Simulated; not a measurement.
Runs of the program on Si2Mo. The structure is tetragonal, space group I4/mmm (No. 139). Conventional cell: a = 3.200 Å, b = 3.200 Å, c = 7.861 Å, α = 90.00°, β = 90.00°, γ = 90.00°. Mo (site symmetry 4/mmm) is surrounded by 10 Si at 2.62 Å. Si (site symmetry 4mm) is surrounded by 5 Si at 2.61 to 2.63 Å and 5 Mo at 2.62 Å.

```csv
task,level,cell,cutoff (eV),basis error allowed,gap on the mesh (eV),pressure (GPa),largest force (eV/Å)
band structure,LDA,as given,205,0.002 eV/atom,-,(a),0.38
single point,PBEsol,as given,223,0.001 eV/atom,none,-2.7,0.33
band structure,r2SCAN,as given,205,0.002 eV/atom,-,-1.4,(b)
single point,PBEsol,"atoms moved at random, drawn with an rms of 0.05 Å",236,0.001 eV/atom,none,-2.4,0.95
```

Alike in all rows: potentials or basis all-electron LAPW, scalar-relativistic; no spin polarisation; k mesh 12 × 12 × 12; smearing fermi-dirac 0.05 eV.

Question: Fill in the values left out.

Answer: (a) -6.1; (b) 0.36.

A k mesh can miss the band edges, and the runs leave out spin-orbit coupling on Mo.

A gap of «none» marks a metal or a gap under the smearing width.

The runs don't all hold the same shells in valence.

Run times: 4 timed runs behind this (inputs of 3 atoms) needed 17 s to 3.9 min of wall time each, on 2 threads of AMD EPYC 7R43 (Zen 3) or Intel Xeon Platinum 8375C (Ice Lake). The hosts were shared, and the program was a development build.
